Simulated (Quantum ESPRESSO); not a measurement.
# LuH2 (Fm-3m) in Quantum ESPRESSO: notebook, part 2 of 3

Quantum ESPRESSO 7.5.

### Step 3. Phonon dispersion, PBE

Input file pw.in:

```
&CONTROL
  calculation = 'scf'
  prefix = 'pwscf'
  outdir = './tmp'
  pseudo_dir = './pseudo'
  tprnfor = .true.
  tstress = .true.
  disk_io = 'low'
/
&SYSTEM
  ibrav = 0
  nat = 3
  ntyp = 2
  ecutwfc = 40
  ecutrho = 240
  nbnd = 21
  occupations = 'smearing'
  smearing = 'gaussian'
  degauss = 0.01999163
/
&ELECTRONS
  conv_thr = 6d-10
  electron_maxstep = 120
  mixing_beta = 0.5
/
ATOMIC_SPECIES
Lu   174.9668 Lu.GGA_PBE-JTH.UPF
H      1.0080 H.GGA_PBE-JTH.UPF
CELL_PARAMETERS angstrom
   0.0000000000    2.5165000000    2.5165000000
   2.5165000000    0.0000000000    2.5165000000
   2.5165000000    2.5165000000    0.0000000000
ATOMIC_POSITIONS crystal
Lu     0.0000000000    0.0000000000    0.0000000000
H      0.7500000000    0.7500000000    0.7500000000
H      0.2500000000    0.2500000000    0.2500000000
K_POINTS automatic
6 6 6 0 0 0
```

Input file relax.in:

```
&CONTROL
  calculation = 'vc-relax'
  prefix = 'pwscf'
  outdir = './tmp'
  pseudo_dir = './pseudo'
  tprnfor = .true.
  tstress = .true.
  disk_io = 'low'
  nstep = 40
  forc_conv_thr = 0.0001
  etot_conv_thr = 1d-06
/
&SYSTEM
  ibrav = 0
  nat = 3
  ntyp = 2
  ecutwfc = 40
  ecutrho = 240
  nbnd = 21
  occupations = 'smearing'
  smearing = 'gaussian'
  degauss = 0.01999163
/
&ELECTRONS
  conv_thr = 6d-10
  electron_maxstep = 120
  mixing_beta = 0.5
/
&IONS
  ion_dynamics = 'bfgs'
/
&CELL
  cell_dynamics = 'bfgs'
  press = 0
  press_conv_thr = 0.2
/
ATOMIC_SPECIES
Lu   174.9668 Lu.GGA_PBE-JTH.UPF
H      1.0080 H.GGA_PBE-JTH.UPF
CELL_PARAMETERS angstrom
   0.0000000000    2.5165000000    2.5165000000
   2.5165000000    0.0000000000    2.5165000000
   2.5165000000    2.5165000000    0.0000000000
ATOMIC_POSITIONS crystal
Lu     0.0000000000    0.0000000000    0.0000000000
H      0.7500000000    0.7500000000    0.7500000000
H      0.2500000000    0.2500000000    0.2500000000
K_POINTS automatic
6 6 6 0 0 0
```

Input file scf2.in:

```
&CONTROL
  calculation = 'scf'
  prefix = 'pwscf'
  outdir = './tmp'
  pseudo_dir = './pseudo'
  tprnfor = .true.
  tstress = .true.
  disk_io = 'low'
/
&SYSTEM
  ibrav = 0
  nat = 3
  ntyp = 2
  ecutwfc = 40
  ecutrho = 240
  nbnd = 21
  occupations = 'smearing'
  smearing = 'gaussian'
  degauss = 0.01999163
/
&ELECTRONS
  conv_thr = 1d-13
  electron_maxstep = 120
  mixing_beta = 0.5
  startingpot = 'file'
  startingwfc = 'file'
/
ATOMIC_SPECIES
Lu   174.9668 Lu.GGA_PBE-JTH.UPF
H      1.0080 H.GGA_PBE-JTH.UPF
CELL_PARAMETERS angstrom
   0.0000000000    2.5179935326    2.5179935326
   2.5179935326    0.0000000000    2.5179935326
   2.5179935326    2.5179935326    0.0000000000
ATOMIC_POSITIONS crystal
Lu     0.0000000000    0.0000000000    0.0000000000
H      0.7500000000    0.7500000000    0.7500000000
H      0.2500000000    0.2500000000    0.2500000000
K_POINTS automatic
6 6 6 0 0 0
```

Input file ph.in:

```
phonon_bands of LuH2
&INPUTPH
  prefix = 'pwscf'
  outdir = './tmp'
  tr2_ph = 1d-16
  fildyn = 'dyn'
  niter_ph = 60
  alpha_mix(1) = 0.4
  ldisp = .true.
  nq1 = 2
  nq2 = 2
  nq3 = 2
/
```

Input file q2r.in:

```
&INPUT
  fildyn = 'dyn'
  zasr = 'crystal'
  flfrc = 'fc'
/
```

Input file matdyn.in:

```
&INPUT
  asr = 'crystal'
  flfrc = 'fc'
  flfrq = 'freq'
  q_in_cryst_coord = .true.
  flvec = ' '
/
80
 0.0000000000  0.0000000000  0.0000000000
 0.0454545455  0.0000000000  0.0454545455
 0.0909090909  0.0000000000  0.0909090909
 0.1363636364  0.0000000000  0.1363636364
 0.1818181818  0.0000000000  0.1818181818
 0.2272727273  0.0000000000  0.2272727273
 0.2727272727  0.0000000000  0.2727272727
 0.3181818182  0.0000000000  0.3181818182
 0.3636363636  0.0000000000  0.3636363636
 0.4090909091  0.0000000000  0.4090909091
 0.4545454545  0.0000000000  0.4545454545
 0.5000000000  0.0000000000  0.5000000000
 0.5000000000  0.0500000000  0.5500000000
 0.5000000000  0.1000000000  0.6000000000
 0.5000000000  0.1500000000  0.6500000000
 0.5000000000  0.2000000000  0.7000000000
 0.5000000000  0.2500000000  0.7500000000
 0.4687500000  0.2812500000  0.7500000000
 0.4375000000  0.3125000000  0.7500000000
 0.4062500000  0.3437500000  0.7500000000
 0.3750000000  0.3750000000  0.7500000000
 0.3461538462  0.3461538462  0.6923076923
 0.3173076923  0.3173076923  0.6346153846
 0.2884615385  0.2884615385  0.5769230769
 0.2596153846  0.2596153846  0.5192307692
 0.2307692308  0.2307692308  0.4615384615
 0.2019230769  0.2019230769  0.4038461538
 0.1730769231  0.1730769231  0.3461538462
 0.1442307692  0.1442307692  0.2884615385
 0.1153846154  0.1153846154  0.2307692308
 0.0865384615  0.0865384615  0.1730769231
 0.0576923077  0.0576923077  0.1153846154
 0.0288461538  0.0288461538  0.0576923077
 0.0000000000  0.0000000000  0.0000000000
 0.0454545455  0.0454545455  0.0454545455
 0.0909090909  0.0909090909  0.0909090909
 0.1363636364  0.1363636364  0.1363636364
 0.1818181818  0.1818181818  0.1818181818
 0.2272727273  0.2272727273  0.2272727273
 0.2727272727  0.2727272727  0.2727272727
 0.3181818182  0.3181818182  0.3181818182
 0.3636363636  0.3636363636  0.3636363636
 0.4090909091  0.4090909091  0.4090909091
 0.4545454545  0.4545454545  0.4545454545
 0.5000000000  0.5000000000  0.5000000000
 0.5178571429  0.4642857143  0.5178571429
 0.5357142857  0.4285714286  0.5357142857
 0.5535714286  0.3928571429  0.5535714286
 0.5714285714  0.3571428571  0.5714285714
 0.5892857143  0.3214285714  0.5892857143
 0.6071428571  0.2857142857  0.6071428571
 0.6250000000  0.2500000000  0.6250000000
 0.5937500000  0.2500000000  0.6562500000
 0.5625000000  0.2500000000  0.6875000000
 0.5312500000  0.2500000000  0.7187500000
 0.5000000000  0.2500000000  0.7500000000
 0.5000000000  0.2750000000  0.7250000000
 0.5000000000  0.3000000000  0.7000000000
 0.5000000000  0.3250000000  0.6750000000
 0.5000000000  0.3500000000  0.6500000000
 0.5000000000  0.3750000000  0.6250000000
 0.5000000000  0.4000000000  0.6000000000
 0.5000000000  0.4250000000  0.5750000000
 0.5000000000  0.4500000000  0.5500000000
 0.5000000000  0.4750000000  0.5250000000
 0.5000000000  0.5000000000  0.5000000000
 0.4861111111  0.4861111111  0.5277777778
 0.4722222222  0.4722222222  0.5555555556
 0.4583333333  0.4583333333  0.5833333333
 0.4444444444  0.4444444444  0.6111111111
 0.4305555556  0.4305555556  0.6388888889
 0.4166666667  0.4166666667  0.6666666667
 0.4027777778  0.4027777778  0.6944444444
 0.3888888889  0.3888888889  0.7222222222
 0.3750000000  0.3750000000  0.7500000000
 0.6250000000  0.2500000000  0.6250000000
 0.5937500000  0.1875000000  0.5937500000
 0.5625000000  0.1250000000  0.5625000000
 0.5312500000  0.0625000000  0.5312500000
 0.5000000000  0.0000000000  0.5000000000
```

Input file matdyn_dos.in:

```
&INPUT
  asr = 'crystal'
  flfrc = 'fc'
  dos = .true.
  fldos = 'phdos'
  nk1 = 9
  nk2 = 9
  nk3 = 9
  deltaE = 6
  flvec = ' '
  flfrq = ' '
/
```

Potentials or basis: JTH 2.0 PBE.

Run with:

```console
$ OMP_NUM_THREADS=1 pw.x -in pw.in > pw.out
$ OMP_NUM_THREADS=1 pw.x -in relax.in > relax.out
$ OMP_NUM_THREADS=1 pw.x -in scf2.in > scf2.out
$ OMP_NUM_THREADS=1 ph.x -in ph.in > ph.out
$ OMP_NUM_THREADS=1 q2r.x -in q2r.in > q2r.out
$ OMP_NUM_THREADS=1 matdyn.x -in matdyn.in > matdyn.out
$ OMP_NUM_THREADS=1 matdyn.x -in matdyn_dos.in > matdyn_dos.out
```

pw.out:

```text
This program is part of the open-source Quantum ESPRESSO suite
     for quantum simulation of materials; please cite
         "P. Giannozzi et al., J. Phys.:Condens. Matter 21 395502 (2009);
         "P. Giannozzi et al., J. Phys.:Condens. Matter 29 465901 (2017);
         "P. Giannozzi et al., J. Chem. Phys. 152 154105 (2020);
     in publications or presentations arising from this work. More details at

     file Lu.GGA_PBE-JTH.UPF: wavefunction(s)  5S 6S 5P 0P 5D 0D 4F 0F renormalized
     file H.GGA_PBE-JTH.UPF: wavefunction(s)  1S 0S 0P renormalized
     Message from routine setup:
     using ibrav=0 with symmetry is DISCOURAGED, use correct ibrav instead

     G-vector sticks info
     --------------------
     sticks:   dense  smooth     PW     G-vecs:    dense   smooth      PW
     Sum         745     499    163                13539     7391    1363

     Using Slab Decomposition

     bravais-lattice index     =            0
     lattice parameter (alat)  =       6.7253  a.u.
     unit-cell volume          =     215.0886 (a.u.)^3
     number of atoms/cell      =            3
     number of atomic types    =            2
     number of electrons       =        27.00
     number of Kohn-Sham states=           21
     kinetic-energy cutoff     =      40.0000  Ry
     charge density cutoff     =     240.0000  Ry
     scf convergence threshold =      6.0E-10
     mixing beta               =       0.5000
     number of iterations used =            8  plain     mixing
     Exchange-correlation= SLA PW PBX PBC
[... 273 lines left out ...]

   -40.3513 -11.1148 -10.9785 -10.9200   7.9949  10.6133  10.9199  10.9450
    10.9474  10.9495  10.9623  10.9842  12.5318  17.1984  18.2710  18.8469
    20.6556  22.0331  24.1397  25.9798  28.3671

          k = 0.4714 0.0000-0.0000 (   922 PWs)   bands (ev):
[... 13 lines left out ...]
   -40.3371 -11.1917 -11.1839 -10.9924  10.2494  10.6055  10.9081  10.9305
    10.9475  10.9616  10.9758  11.0394  11.4888  14.9648  19.0203  20.0163
    20.5566  23.7119  24.0340  26.2307  27.0104

          k =-0.7071 0.0000 0.0000 (   934 PWs)   bands (ev):

   -40.3353 -11.3209 -11.0412 -11.0412  10.4616  10.6255  10.9242  10.9310
    10.9310  10.9543  10.9660  10.9660  11.7414  13.5321  21.7881  21.8979
    21.8979  22.4201  22.4201  23.0722  26.7154

          k =-0.2357-0.4714 0.7071 (   918 PWs)   bands (ev):
[... 7 lines left out ...]
   -40.3371 -11.2330 -11.1263 -11.0088  10.2722  10.5974  10.9121  10.9252
    10.9495  10.9548  10.9691  11.0927  11.3968  15.1562  18.1504  20.4029
    22.1083  22.1105  24.4523  25.7071  27.1604

          k =-0.7071 0.2357 0.0000 (   912 PWs)   bands (ev):

   -40.3353 -11.2524 -11.1126 -11.0444  10.5443  10.6134  10.9221  10.9261
    10.9297  10.9544  10.9613  11.1030  11.5020  14.3148  18.4947  21.9080
    22.1482  22.4397  22.4480  26.0112  27.3248

     the Fermi energy is    15.9335 ev

!    total energy              =   -1082.64165911 Ry
     total all-electron energy =     -1082.641659 Ry
     estimated scf accuracy    <          5.8E-10 Ry
     smearing contrib. (-TS)   =      -0.00136420 Ry
     internal energy E=F+TS    =   -1082.64029491 Ry

     The total energy is F=E-TS. E is the sum of the following terms:
     one-electron contribution =    -429.37440491 Ry
     hartree contribution      =     137.01499257 Ry
     xc contribution           =     -38.22936442 Ry
     ewald contribution        =    -310.91201768 Ry
     one-center paw contrib.   =    -441.13950047 Ry

     convergence has been achieved in  20 iterations

     Forces acting on atoms (cartesian axes, Ry/au):

     atom    1 type  1   force =    -0.00000000   -0.00000000   -0.00000000
     atom    2 type  2   force =     0.00000000    0.00000000    0.00000000
     atom    3 type  2   force =     0.00000000    0.00000000    0.00000000

     Total force =     0.000000     Total SCF correction =     0.000000

     Computing stress (Cartesian axis) and pressure

          total   stress  (Ry/bohr**3)                   (kbar)     P=        5.16
   0.00003509   0.00000000  -0.00000000            5.16        0.00       -0.00
   0.00000000   0.00003509   0.00000000            0.00        5.16        0.00
  -0.00000000   0.00000000   0.00003509           -0.00        0.00        5.16

=------------------------------------------------------------------------------=
   JOB DONE.
=------------------------------------------------------------------------------=
```

scf2.out:

```text
This program is part of the open-source Quantum ESPRESSO suite
     for quantum simulation of materials; please cite
         "P. Giannozzi et al., J. Phys.:Condens. Matter 21 395502 (2009);
         "P. Giannozzi et al., J. Phys.:Condens. Matter 29 465901 (2017);
         "P. Giannozzi et al., J. Chem. Phys. 152 154105 (2020);
[... 262 lines left out ...]
  -0.00000000   0.00000257   0.00000000           -0.00        0.38        0.00
   0.00000000   0.00000000   0.00000257            0.00        0.00        0.38

=------------------------------------------------------------------------------=
   JOB DONE.
=------------------------------------------------------------------------------=
```

It took 24 min on 1 thread of Arm Neoverse V2, shared host; peak memory 0.19 GiB.

What came out:

* Free energy: -14730.0905 eV
* Relaxed volume: 10.64 Å³/atom
* Relaxed cell: a = 3.561 Å, b = 3.561 Å, c = 3.561 Å, α = 60.00°, β = 60.00°, γ = 60.00°
* Space group after relaxing (to 0.05 Å): Fm-3m (No. 225)
* Pressure after relaxing: 0.0 GPa
* Band gap on the k mesh: none (metal or under the smearing width)
* Highest phonon frequency: 1193 cm⁻¹
* Zero-point energy: 0.139 eV/atom

Final structure:
```
Lu H
1.0
     0.00000    2.51799    2.51799
     2.51799    0.00000    2.51799
     2.51799    2.51799    0.00000
Lu H
1 2
Direct
  0.00000 0.00000 0.00000
  0.75000 0.75000 0.75000
  0.25000 0.25000 0.25000
```

Phonon frequencies in cm⁻¹ (negative: imaginary):
| q point | frequencies |
| --- | --- |
| (0.000, 0.000, 0.000) | 0 0 0 960 960 960 1193 1193 1193 |
| (0.318, 0.000, 0.318) | 98 98 137 1011 1011 1057 1104 1137 1137 |
| (0.500, 0.150, 0.650) | 110 121 148 1006 1028 1053 1100 1125 1153 |
| (0.346, 0.346, 0.692) | 107 122 136 1005 1043 1051 1096 1103 1144 |
| (0.144, 0.144, 0.288) | 65 72 98 978 1001 1007 1138 1145 1163 |
| (0.091, 0.091, 0.091) | 28 28 45 965 965 966 1185 1185 1186 |
| (0.409, 0.409, 0.409) | 86 86 126 1006 1006 1023 1113 1113 1125 |
| (0.589, 0.321, 0.589) | 104 118 134 1009 1036 1045 1099 1106 1136 |
| (0.500, 0.275, 0.725) | 108 133 133 1014 1017 1073 1076 1134 1138 |
| (0.500, 0.450, 0.550) | 91 94 129 1008 1010 1027 1109 1112 1122 |
| (0.431, 0.431, 0.639) | 100 112 131 1012 1029 1039 1101 1108 1128 |
| (0.562, 0.125, 0.562) | 113 116 155 1003 1039 1041 1116 1117 1161 |

Phonon frequencies at the corners of the path (cm⁻¹, interpolated; i marks imaginary ones):
| point | frequencies |
| --- | --- |
| Γ | 0 0 0 960 960 960 1193 1193 1193 |
| X | 114 114 159 1002 1040 1040 1119 1119 1166 |
| W | 108 134 134 1014 1016 1075 1075 1135 1139 |
| K | 109 120 143 1005 1040 1046 1104 1109 1149 |
| L | 88 88 128 1005 1005 1024 1112 1112 1124 |
| U | 109 120 143 1005 1040 1046 1104 1109 1149 |

Phonon states per cell in windows of 100 cm⁻¹ (negative: imaginary):
| from (cm⁻¹) | total | Lu | H |
| --- | --- | --- | --- |
| 0 | 1.00 | 0.99 | 0.00 |
| 100 | 1.99 | 1.99 | 0.00 |
| 200 | 0.00 | 0.00 | 0.00 |
| 300 | 0.00 | 0.00 | 0.00 |
| 400 | 0.00 | 0.00 | 0.00 |
| 500 | 0.00 | 0.00 | 0.00 |
| 600 | 0.00 | 0.00 | 0.00 |
| 700 | 0.00 | 0.00 | 0.00 |
| 800 | 0.00 | 0.00 | 0.00 |
| 900 | 0.35 | 0.00 | 0.35 |
| 1000 | 3.15 | 0.00 | 3.15 |
| 1100 | 2.39 | 0.00 | 2.39 |

Harmonic thermodynamics per atom at this volume (zero-point energy 139.0 meV, Debye temperature from the second moment 1628 K):
```csv
T (K),free energy (meV),entropy (k_B),heat capacity Cv (k_B)
50,138.7,0.22,0.49
100,136.7,0.69,0.83
200,127.8,1.33,1.01
298.15,114.6,1.78,1.29
500,76.2,2.61,1.95
800,-5.4,3.66,2.48
```

Caveat: the k mesh is coarse (spacing up to 0.36 Å⁻¹), so the values aren't converged; the mesh is thin for the phonons of a metal; the cutoff is low for these files, which shifts pressure and relaxed volume; before the sum rule the acoustic modes lie tens of cm⁻¹ from zero, a sign that the density grid also shifts the optical modes; the q mesh is small, so phonon branches between its points and thermal values are rough.

[end of part 2 of 3]
